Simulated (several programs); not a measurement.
## What each method gives for SrHfN2 (R-3m)

A 4-atom cell of SrHfN2 (R-3m) from a materials database, relaxed with r2SCAN in the unnamed code, was computed with several methods. It is trigonal, R-3m (No. 166); conventional cell a = 3.341 Å, c = 17.711 Å, 14.27 Å³ an atom. Around Sr lie 6 N at 2.63 Å; around Hf lie 6 N at 2.26 Å; around N lie 3 Hf at 2.26 Å and 3 Sr at 2.63 Å. (Simulation; spin polarisation is off.)

```cif
data_structure
_symmetry_space_group_name_H-M 'R-3m:H'
_symmetry_Int_Tables_number 166
_cell_length_a 3.3412
_cell_length_b 3.3412
_cell_length_c 17.7113
_cell_angle_alpha 90.000
_cell_angle_beta 90.000
_cell_angle_gamma 120.000
_cell_volume 171.23
loop_
_atom_site_label
_atom_site_type_symbol
_atom_site_symmetry_multiplicity
_atom_site_Wyckoff_symbol
_atom_site_fract_x
_atom_site_fract_y
_atom_site_fract_z
_atom_site_occupancy
Sr1 Sr 3 a 0.00000 0.00000 0.00000 1
Hf1 Hf 3 b 0.33333 0.66667 0.16667 1
N1 N 6 c 0.00000 0.00000 0.23280 1
```

Gaps and times are for a single point on this cell; volume and bulk modulus come from each method's own relaxation or energy curve at fixed shape, which is too stiff where a cell has free coordinates or axes. Times are rough, from shared hosts (Arm Neoverse V1; Arm Neoverse V2). A double dagger marks a value from a curve with shape and coordinates held. PM6 (MOPAC), PM7 (MOPAC), GFN2-xTB (tblite) treat a cluster of cells at its zone centre, which samples few k points: where these miss a band edge, the gap comes out too large for that reason alone. Gaps from k meshes are read at a limited set of points (mesh, symmetry points, PBE's band edges), so each method's own least gap may be somewhat smaller. xTB and the PM methods were fitted mostly to molecules, and can miss a solid's gap by electronvolts. Minimal bases can be far off for gaps. Times of the plane-wave ladder aren't listed, since it ran on unlike processors and cards. GLLB-SC's gap includes the derivative discontinuity. G0W0 is at finite bands, cutoff and mesh. d marks a direct gap, i an indirect one (no mark: not told apart), a dash a value that wasn't computed or didn't pass its checks.

| method | kind | gap (eV) | own volume (Å³/atom) | bulk modulus (GPa) | atoms computed | processor time |
| --- | --- | --- | --- | --- | --- | --- |
| PBEsol | semilocal | – | 13.99 | – | 4 | – |
| light PBE (260 eV and a coarse mesh) | light plane-wave | 0.26 i | – | – | 4 | 1.6 s |
| LDA | semilocal | 0.17 i | – | – | 4 | – |
| PBE | semilocal | 0.29 i | 14.46 | 162‡ | 4 | – |
| r2SCAN | semilocal | 0.63 i | 14.27 | 175‡ | 4 | – |
| GFN2-xTB (tblite) | tight binding | 0.30 | – | – | cluster | – |
| PM7 (MOPAC) | semi-empirical | 4.97 | – | – | cluster | – |
| PBE+SOC | semilocal | 0.24 i | – | – | 4 | – |
| PBE/SZV (CP2K) | small basis | 0.52 i | 15.22‡ | 144‡ | 4 | – |
| PM6 (MOPAC) | semi-empirical | 2.46 | – | – | cluster | – |
| PBE/DZVP (CP2K) | small basis | 0.38 i | 14.35‡ | 165‡ | 4 | – |
| GLLB-SC (GPAW) | model potential | 1.72 | – | – | 4 | – |
| PBE/single zeta (GPAW) | small basis | 0.14 i | – | – | 4 | – |
| G0W0@PBE (140 eV screening cutoff) | many-body | 0.69 | – | – | 4 | – |
| G0W0@LDA (140 eV screening cutoff) | many-body | 0.75 | – | – | 4 | – |
| PBE0 | hybrid | 1.85 i | – | – | 4 | – |
| HSE06 | hybrid | 1.19 i | – | – | 4 | – |
| G0W0@HSE06 (140 eV screening cutoff) | many-body | 1.13 | – | – | 4 | – |
| G0W0@r2SCAN (210 eV screening cutoff) | many-body | 0.95 | – | – | 4 | – |

Against HSE06 (1.19 eV) and with closed or daggered gaps left aside, the nearest gap at the points sampled is that of G0W0@HSE06 (140 eV screening cutoff) (-0.06 eV) and the farthest that of PM7 (MOPAC) (+3.78 eV). HSE06 is only a yardstick of convenience, and nearness to it can be luck.

Volumes against r2SCAN's: PBEsol -2.0 %, PBE +1.4 %.

Runs without a result: GFN1-xTB (tblite) (single point).

Only the rows marked +SOC include spin-orbit coupling.
